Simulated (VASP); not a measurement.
# Cu (Cmce) in VASP: a series of runs

One crystal, Cu, is run at these levels: PBE; tasks: relaxation of cell and atoms, single point.

Program: VASP 6.6.1. These are calculated values, not measurements. Logs are shortened: lines on timing, memory, paths and dates and some standing lists are left out, and cuts for length are marked.

### Step 1. Starting point

It takes space group Cmce (No. 64, orthorhombic). Conventional cell: a = 4.760 Å, b = 3.146 Å, c = 6.416 Å, α = 90.00°, β = 90.00°, γ = 90.00°. Cu (site symmetry m) has 1 Cu at 1.77 Å as nearest neighbours.

The cell was built by a generator and needn't be a form met in nature.

### Step 2. Relaxation of cell and atoms, PBE

INCAR reads:

```
ALGO = Normal ; EDIFF = 1E-6
EDIFFG = -0.04 ; ENCUT = 600
GGA = PE ; IBRION = 2
ISIF = 3 ; ISMEAR = 0
LASPH = T ; LCHARG = F
LREAL = F ; LWAVE = F
NELM = 100 ; NSW = 90
PREC = Accurate ; SIGMA = 0.1
```

KPOINTS reads:

```
k-points
0
Gamma
  6 6 4
```

POSCAR reads:

```
Cu
1.0
    2.3798099036     -1.5728722933      0.0000000000
    2.3798099036      1.5728722933      0.0000000000
    0.0000000000      0.0000000000      6.4161380723
Cu
4
Direct
    0.8500000000      0.1500000000      0.1170000000
    0.6500000000      0.3500000000      0.6170000000
    0.1500000000      0.8500000000      0.8830000000
    0.3500000000      0.6500000000      0.3830000000
```

Potentials or basis: VASP PAW PBE potentials, release 64 (Cu).

Launch:

```bash
$ cat potpaw_PBE.64/Cu/POTCAR > POTCAR
$ mpirun -np 1 vasp_std > vasp.out
```

OUTCAR:

```text
EDIFF = 1E-6
   EDIFFG = -0.04
   ENCUT = 600
   GGA = PE
   IBRION = 2
   ISIF = 3
   ISMEAR = 0
   LASPH = T
   LREAL = F
   NELM = 100
   NSW = 90
   PREC = Accurate

 ion  position               nearest neighbor table
   1  0.850  0.150  0.117-   3 1.77   4 2.32   4 2.32   3 2.67
   2  0.650  0.350  0.617-   4 1.77   3 2.32   3 2.32   4 2.67
   3  0.150  0.850  0.883-   1 1.77   2 2.32   2 2.32   1 2.67
   4  0.350  0.650  0.383-   2 1.77   1 2.32   1 2.32   2 2.67

  LATTYP: Found a base centered orthorhombic cell.
 ALAT       =     3.1457445866
 B/A-ratio  =     1.5130344108
 C/A-ratio  =     2.0396246089

  Lattice vectors:

 A1 = (  -2.3798099036,  -1.5728722933,   0.0000000000)
 A2 = (   2.3798099036,  -1.5728722933,   0.0000000000)
 A3 = (   0.0000000000,   0.0000000000,   6.4161380723)

Analysis of symmetry for initial positions (statically):
=====================================================================
 Subroutine PRICEL returns:
 Original cell was already a primitive cell.

 Routine SETGRP: Setting up the symmetry group for a
 base centered orthorhombic supercell.

 Subroutine GETGRP returns: Found  8 space group operations
 (whereof  4 operations were pure point group operations)
 out of a pool of  8 trial point group operations.

The static configuration has the point symmetry C_2h.
 The point group associated with its full space group is D_2h.

Analysis of symmetry for dynamics (positions and initial velocities):
=====================================================================
 Subroutine PRICEL returns:
 Original cell was already a primitive cell.

 Routine SETGRP: Setting up the symmetry group for a
 base centered orthorhombic supercell.

 Subroutine GETGRP returns: Found  8 space group operations
 (whereof  4 operations were pure point group operations)
 out of a pool of  8 trial point group operations.

The dynamic configuration has the point symmetry C_2h.
 The point group associated with its full space group is D_2h.

 Subroutine INISYM returns: Found  8 space group operations
 (whereof  4 operations are pure point group operations),
 and found     1 'primitive' translations

----------------------------------------------------------------------------------------

                                     Primitive cell

  volume of cell :      48.0330

  direct lattice vectors                    reciprocal lattice vectors
     2.379809904 -1.572872293  0.000000000     0.210100815 -0.317889763  0.000000000
     2.379809904  1.572872293  0.000000000     0.210100815  0.317889763  0.000000000
     0.000000000  0.000000000  6.416138072     0.000000000  0.000000000  0.155856995

  length of vectors
     2.852616769  2.852616769  6.416138072     0.381046262  0.381046262  0.155856995

  position of ions in fractional coordinates (direct lattice)
     0.850000000  0.150000000  0.117000000
     0.650000000  0.350000000  0.617000000
     0.150000000  0.850000000  0.883000000
     0.350000000  0.650000000  0.383000000

  ion indices of the primitive-cell ions
   primitive index   ion index
                 1           1
                 2           2
                 3           3
                 4           4

----------------------------------------------------------------------------------------

 KPOINTS: k-points

Automatic generation of k-mesh.
 Grid dimensions read from file:
 generate k-points for:    6    6    4

 Generating k-lattice:

  Cartesian coordinates                     Fractional coordinates (reciprocal lattice)
     0.035016802 -0.052981627  0.000000000     0.166666667  0.000000000  0.000000000
     0.035016802  0.052981627  0.000000000     0.000000000  0.166666667  0.000000000
     0.000000000  0.000000000  0.038964249     0.000000000  0.000000000  0.250000000

  Length of vectors
     0.063507710  0.063507710  0.038964249

  Shift w.r.t. Gamma in fractional coordinates (k-lattice)
     0.000000000  0.000000000  0.000000000

 Subroutine IBZKPT returns following result:
 ===========================================

 Found     39 irreducible k-points:

 Following reciprocal coordinates:
            Coordinates               Weight
  0.000000  0.000000  0.000000      1.000000
  0.166667  0.000000  0.000000      4.000000
  0.333333  0.000000  0.000000      4.000000
  0.500000  0.000000  0.000000      2.000000
  0.166667  0.166667  0.000000      2.000000
  0.333333  0.166667  0.000000      4.000000
[... 16 lines left out ...]
  0.333333  0.333333  0.250000      4.000000
  0.500000  0.333333  0.250000      8.000000
 [... further k-points ...]
   k-points           NKPTS =     39   k-points in BZ     NKDIM =     39   number of bands    NBANDS=     26
   number of dos      NEDOS =    301   number of ions     NIONS =      4
   total plane-waves  NPLWV =  31104
   dimension x,y,z NGX =    24 NGY =   24 NGZ =   54
   dimension x,y,z NGXF=    48 NGYF=   48 NGZF=  108
   ions per type =               4
   NGX,Y,Z   is equivalent  to a cutoff of  13.99, 13.99, 13.99 a.u.
   NGXF,Y,Z  is equivalent  to a cutoff of  27.97, 27.97, 27.98 a.u.
 SYSTEM =  unknown system
   PREC   = accura    normal or accurate (medium, high low for compatibility)
   ISTART =      0    job   : 0-new  1-cont  2-samecut
   ICHARG =      2    charge: 1-file 2-atom 10-const
   ISPIN  =      1    spin polarized calculation?
   LNONCOLLINEAR =      F non collinear calculations
   LSORBIT =      F    spin-orbit coupling
   LASPH  =      T    aspherical Exc in radial PAW
   ENCUT  =  600.0 eV  44.10 Ry    6.64 a.u.   5.70  5.70 12.81*2*pi/ulx,y,z
   NELM   =    100;   NELMIN=  2; NELMDL= -5     # of ELM steps
   EDIFF  = 0.1E-05   stopping-criterion for ELM
   LREAL  =      F    real-space projection
   EDIFFG = -.4E-01   stopping-criterion for IOM
   NSW    =     90    number of steps for IOM
   IBRION =      2    ionic relax: 0-MD 1-quasi-New 2-CG
   NFREE  =      1    steps in history (QN), initial steepest desc. (CG)
   ISIF   =      3    stress and relaxation
   ISYM   =      2    0-nonsym 1-usesym 2-fastsym
   POTIM  = 0.5000    time-step for ionic-motion
   TEBEG  =    0.0;   TEEND  =   0.0 temperature during run
   PSTRESS=    0.0 pullay stress
   NELECT =      44.0000    total number of electrons
   NUPDOWN=      -1.0000    fix difference up-down
   EMIN   =  10.00;   EMAX   =-10.00  energy-range for DOS
   EFERMI =   0.00;   METHOD = LEGACY
   ISMEAR =     0;   SIGMA  =   0.10  broadening in eV -4-tet -1-fermi 0-gaus
   EFERMI_NEDOS =   21; number of points for ismear=-14 and -15
   IALGO  =     38    algorithm
   IMIX   =      4    mixing-type and parameters
     AMIX     =   0.40;   BMIX     =  1.00
     AMIX_MAG =   1.60;   BMIX_MAG =  1.00
  volume/ion in A,a.u.               =      12.01        81.04
  Fermi-wavevector in a.u.,A,eV,Ry     =   1.589935  3.004541 34.394057  2.527892
  Thomas-Fermi vector in A             =   2.688707
   LORBIT       =      0    0 simple, 1 ext, 2 COOP (PROOUT), +10 PAW based schemes
   GGA     = PE    functional components
   LHFCALC =     F    Hartree Fock is set to
   AEXX    =    0.0000 exact exchange contribution
   IVDW    =     0    specifies the selected vdW correction
   LEPSILON=     F    determine dielectric tensor
   LRPA    =     F    only Hartree local field effects (RPA)
 conjugate gradient relaxation of ions
 non-spin polarized calculation
 Gauss-broadening in eV      SIGMA  =   0.10
  energy-cutoff  :      600.00
  volume of cell :       48.03
 maximum number of plane-waves:      1650
   NGX = 11   NGY = 11   NGZ = 25

--------------------------------------- Ionic step        1  -------------------------------------------

 number of electron      44.0000025 magnetization

 Free energy of the ion-electron system (eV)
  ---------------------------------------------------
  ext. energy  EPLUGINS =         0.00000000
  ---------------------------------------------------
  free energy    TOTEN  =        -8.60820641 eV

  energy without entropy =       -8.60319517  energy(sigma->0) =       -8.60570079

------------------------ aborting loop because EDIFF is reached ----------------------------------------

  FORCE on cell =-STRESS in cart. coord.  units (eV):
  Direction    XX          YY          ZZ          XY          YZ          ZX
  --------------------------------------------------------------------------------------
  -------------------------------------------------------------------------------------
  Total       -5.7661240     13.8131221     36.1354875      0.0000000      0.0000000      0.0000000
  in kB     -192.3335879    460.7475203   1205.3275244      0.0000000      0.0000000      0.0000000
  external PRESSURE =     491.2471523 kB  Pullay stress =       0.0000000 kB
[... 95 lines left out ...]
  FREE ENERGIE OF THE ION-ELECTRON SYSTEM (eV)
  ---------------------------------------------------
  free  energy   TOTEN  =       -11.2068852650 eV

  energy  without entropy=      -11.1969193209  energy(sigma->0) =      -11.20190229

 E-fermi :   3.3602     XC(G=0):  -9.9736

 val. band max:        3.3601078347   @ k =   0.3333   0.0000   0.0000
 cond. band min:       3.3835698054   @ k =   0.5000   0.1667   0.0000
 fundamental gap:      0.0234619707
 Fermi energy:         3.3601557224

 k-point     1 :       0.0000    0.0000    0.0000
  band No.  band energies     occupation
      1      -3.8492      2.00000
      2      -3.3009      2.00000
      3      -0.6411      2.00000
      4      -0.6253      2.00000
      5      -0.5134      2.00000
      6      -0.3777      2.00000
[... 685 lines left out ...]
     25       7.4327      0.00000
     26       8.8152      0.00000

 [... further k-points ...]

[... ionic steps 4 to 34 ...]

--------------------------------------- Ionic step       35  -------------------------------------------

 number of electron      44.0000023 magnetization

------------------------ aborting loop because EDIFF is reached ----------------------------------------
[... 71 lines left out ...]
--------------------------------------- Ionic step       37  -------------------------------------------

 number of electron      44.0000017 magnetization

 Free energy of the ion-electron system (eV)
  ---------------------------------------------------
  ext. energy  EPLUGINS =         0.00000000
  ---------------------------------------------------
  free energy    TOTEN  =       -14.83211084 eV

  energy without entropy =      -14.82735984  energy(sigma->0) =      -14.82973534

 E-fermi :   7.3723     XC(G=0): -12.6163

 val. band max:        7.2035463343   @ k =   0.5000   0.1667   0.2500
 cond. band min:       7.4159195016   @ k =   0.3333   0.0000   0.2500
 fundamental gap:      0.2123731673
 Fermi energy:         7.3723142537

 k-point     1 :       0.0000    0.0000    0.0000
  band No.  band energies     occupation
      1      -1.8528      2.00000
      2       1.0304      2.00000
      3       1.0449      2.00000
      4       2.6305      2.00000
      5       3.0235      2.00000
      6       3.7577      2.00000
[... 685 lines left out ...]
     25      13.1435      0.00000
     26      13.2065      0.00000

 [... further k-points ...]

------------------------ aborting loop because EDIFF is reached ----------------------------------------

  FORCE on cell =-STRESS in cart. coord.  units (eV):
  Direction    XX          YY          ZZ          XY          YZ          ZX
  --------------------------------------------------------------------------------------
  -------------------------------------------------------------------------------------
  Total       -0.0068245      0.0318894      0.0311295      0.0000000      0.0000000      0.0000000
  in kB       -0.2271586      1.0614626      1.0361688      0.0000000      0.0000000      0.0000000
  external PRESSURE =       0.6234909 kB  Pullay stress =       0.0000000 kB
[... 19 lines left out ...]
  FREE ENERGIE OF THE ION-ELECTRON SYSTEM (eV)
  ---------------------------------------------------
  free  energy   TOTEN  =       -14.8321108373 eV

  energy  without entropy=      -14.8273598406  energy(sigma->0) =      -14.82973534

 reached required accuracy - stopping structural energy minimisation
```

It took 16 min on 1 thread of Intel Xeon Platinum 8259CL at 2.50GHz (Skylake/Cascade Lake), shared host; peak memory 0.21 GiB.

Results:

* Free energy: -14.8321 eV
* Relaxed volume: 12.03 Å³/atom
* Relaxed cell: a = 2.614 Å, b = 2.614 Å, c = 7.046 Å, α = 90.00°, β = 90.00°, γ = 89.74°
* Space group after relaxing (to 0.05 Å): I4/mmm (No. 139)
* Energy gained by relaxing: 1556.0 meV/atom
* Ionic steps: 37
* Pressure after relaxing: 0.1 GPa
* Largest force after relaxing: 0.028 eV/Å
* Band gap on the k mesh: none (metal or under the smearing width)

Forces on the atoms (eV/Å):
```
Cu   0.000 -0.006  0.027
Cu   0.000  0.006  0.027
Cu   0.000  0.006 -0.027
Cu   0.000 -0.006 -0.027
```

Stress tensor (GPa, compression positive):
```
-0.02  0.00  0.00
 0.00  0.11  0.00
 0.00  0.00  0.10
```

The path:
| step | energy change (eV) | largest force (eV/Å) | pressure (GPa) | volume (Å³) |
| --- | --- | --- | --- | --- |
| 1 | 0.0000 | 12.0232 | 49.12 | 48.03 |
| 2 | -2.5425 | 2.2291 | 5.74 | 74.86 |
| 3 | -2.5987 | 2.2368 | 5.33 | 74.04 |
| 4 | -2.6576 | 2.2488 | 4.85 | 73.20 |
| 5 | -3.7819 | 2.6899 | 0.59 | 60.37 |
| 6 | -4.2994 | 2.3836 | 4.22 | 54.13 |
| 7 | -5.2482 | 0.5664 | -11.60 | 57.58 |
| 8 | -5.2786 | 0.4349 | -12.89 | 58.11 |
| 9 | -5.9095 | 0.4877 | -4.71 | 51.03 |
| 10 | -6.0241 | 0.5045 | 2.64 | 47.85 |
| 11 | -6.0261 | 0.5091 | 4.07 | 47.33 |
| 12 | -6.1165 | 0.3696 | 2.94 | 47.39 |
| 13 | -6.1375 | 0.3122 | 2.64 | 47.39 |
| 14 | -6.1305 | 0.3354 | 2.77 | 47.33 |
| 15 | -6.1421 | 0.2950 | 2.58 | 47.38 |
| 16 | -6.1711 | 0.1674 | -2.27 | 48.95 |
| 17 | -6.1712 | 0.1712 | -2.08 | 48.89 |
| 18 | -6.1920 | 0.1365 | -0.67 | 48.33 |
| 19 | -6.1956 | 0.1500 | 0.07 | 48.05 |
| 20 | -6.1959 | 0.1582 | 0.03 | 47.96 |
| 21 | -6.1955 | 0.1786 | 0.87 | 47.79 |
| 22 | -6.1959 | 0.1649 | 0.50 | 47.90 |
| 23 | -6.2032 | 0.0927 | 0.13 | 48.03 |
| 24 | -6.2077 | 0.0484 | -0.43 | 48.23 |
| 25 | -6.2092 | 0.0508 | 0.55 | 47.89 |
| 26 | -6.2092 | 0.0497 | 0.36 | 47.92 |
| 27 | -6.2109 | 0.0324 | -0.03 | 48.10 |
| 28 | -6.2111 | 0.0460 | -0.25 | 48.18 |
| 29 | -6.2129 | 0.0551 | -0.09 | 48.14 |
| 30 | -6.2150 | 0.0770 | 0.30 | 48.05 |
| 31 | -6.2159 | 0.0718 | 0.13 | 48.07 |
| 32 | -6.2168 | 0.0608 | 0.15 | 48.12 |
| 33 | -6.2185 | 0.0473 | 0.08 | 48.15 |
| 34 | -6.2222 | 0.0158 | -0.22 | 48.25 |
| 35 | -6.2219 | 0.0808 | -0.70 | 48.43 |
| 36 | -6.2234 | 0.0396 | -0.53 | 48.34 |
| 37 | -6.2239 | 0.0281 | 0.06 | 48.13 |

Final structure:
```yaml
crystal:
  lattice:
    - [1.85243, -1.84401, 0.00000]
    - [1.85243, 1.84401, 0.00000]
    - [0.00000, 0.00000, 7.04559]
  atoms:
    - { symbol: Cu, position: [0.74958, 0.25042, 0.12471] }
    - { symbol: Cu, position: [0.75042, 0.24958, 0.62471] }
    - { symbol: Cu, position: [0.25042, 0.74958, 0.87529] }
    - { symbol: Cu, position: [0.24958, 0.75042, 0.37529] }
```

Caveat: the k mesh is coarse (spacing up to 0.40 Å⁻¹), so the values aren't converged.

### Step 3. Single point, PBE

INCAR reads:

```
SYSTEM = Cu
PREC     = Accurate       ! precision mode
ENCUT    = 520            ! plane-wave cutoff, eV
EDIFF    = 1E-7           ! SCF threshold, eV
ISMEAR   = 0              ! smearing method
SIGMA    = 0.1            ! smearing width, eV
LREAL    = .False.        ! projectors in reciprocal space
LASPH    = .True.         ! aspherical terms in the spheres
NELM     = 100            ! most SCF steps
ALGO     = Normal         ! electronic algorithm
ISIF     = 2              ! what is computed and relaxed
LWAVE    = .False.        ! write WAVECAR
LCHARG   = .False.        ! write CHGCAR
GGA      = PE             ! functional
NBANDS   = 30             ! bands
```

KPOINTS reads:

```
regular mesh
0
Gamma
  6 6 4
  0 0 0
```

POSCAR is that of step 2.

Potentials or basis: VASP PAW PBE potentials, release 64 (Cu).

Launch:

```bash
$ cat potpaw_PBE.64/Cu/POTCAR > POTCAR
$ mpirun -np 1 vasp_std > vasp.out
```

Run time: 39 s. Hardware: 1 thread of Intel Xeon Platinum 8259CL at 2.50GHz (Skylake/Cascade Lake), shared host; peak memory 0.18 GiB.

The run converged. Its results:

```yaml
Free_energy: -8.6075 eV
Pressure: 49.0 GPa
Largest_force: 12.024 eV/Å
Band_gap_on_the_k_mesh: none (metal or under the smearing width)
```

Forces on the atoms (eV/Å):
```
Cu   0.000  7.125  9.685
Cu   0.000 -7.125  9.685
Cu   0.000 -7.125 -9.685
Cu   0.000  7.125 -9.685
```

Stress tensor (GPa, compression positive):
```
-19.33   0.00   0.00
  0.00  45.97   0.00
  0.00   0.00 120.43
```

Levels at points of the mesh, in eV from the Fermi level:
| k point | band 19 | band 20 | band 21 | band 22 | band 23 | band 24 | band 25 | band 26 |
| --- | --- | --- | --- | --- | --- | --- | --- | --- |
| (0.00, 0.00, 0.00) | -1.97 | -1.74 | -1.69 | -1.16 | -0.62 | 4.70 | 10.39 | 12.67 |
| (0.50, 0.00, 0.00) | -1.59 | -1.59 | -0.94 | -0.94 | 0.14 | 0.14 | 3.88 | 3.88 |
| (0.50, 0.50, 0.00) | -1.32 | -1.12 | -0.67 | 1.06 | 2.90 | 3.04 | 3.24 | 4.12 |
| (0.00, 0.00, 0.50) | -1.72 | -1.72 | -1.60 | -1.60 | 0.71 | 0.71 | 13.30 | 13.30 |
| (0.50, 0.00, 0.50) | -1.70 | -1.70 | -1.30 | -1.30 | -0.10 | -0.10 | 6.11 | 6.11 |
| (0.50, 0.50, 0.50) | -1.25 | -1.25 | 0.43 | 0.43 | 1.40 | 1.40 | 6.64 | 6.64 |

Caveat: the k mesh is coarse (spacing up to 0.40 Å⁻¹), so the values aren't converged; the pressure on the cell as given is tens of GPa; forces of over 1 eV/Å show positions far from the minimum, so gaps and moduli don't describe the material at rest.

[end of part 1 of 2]
